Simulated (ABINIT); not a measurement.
Ti2C, 3 atoms in the cell. The structure is trigonal, space group R-3m (No. 166). Conventional cell: a = 3.081 Å, b = 3.081 Å, c = 14.441 Å, α = 90.00°, β = 90.00°, γ = 120.00°. Around Ti (site symmetry 3m) lie 3 C at 2.11 Å. C (site symmetry -3m) has 6 Ti at 2.11 Å as nearest neighbours. The cell comes from a database or a generator and needn't be the stable form of this composition.

* Program: ABINIT 10.8.3 (patched build)
* Task: band structure
* Functional: r2SCAN
* Potentials or basis: JTH PAW PBE v2.0
* Cutoff: 626 eV
* k mesh: 10 × 10 × 10
* Occupations: fermi-dirac, width 0.05 eV
* Spin: no spin polarisation
* Fine-grid cutoff: 1224.51 eV

Potentials or basis: JTH PAW PBE v2.0.

The run is started by

```console
$ abinit run.abi > log 2>&1
```

Hardware: 1 thread of Arm Neoverse V2, with other jobs on the host.

**Question.** Estimate the wall time of this run.

**Answer.** It took 14 min on 1 thread of Arm Neoverse V2, on a shared host, peak memory 0.33 GiB. Counts: scf iterations 12, mpi ranks 1, k points 116, bands 18, plane waves 1429.
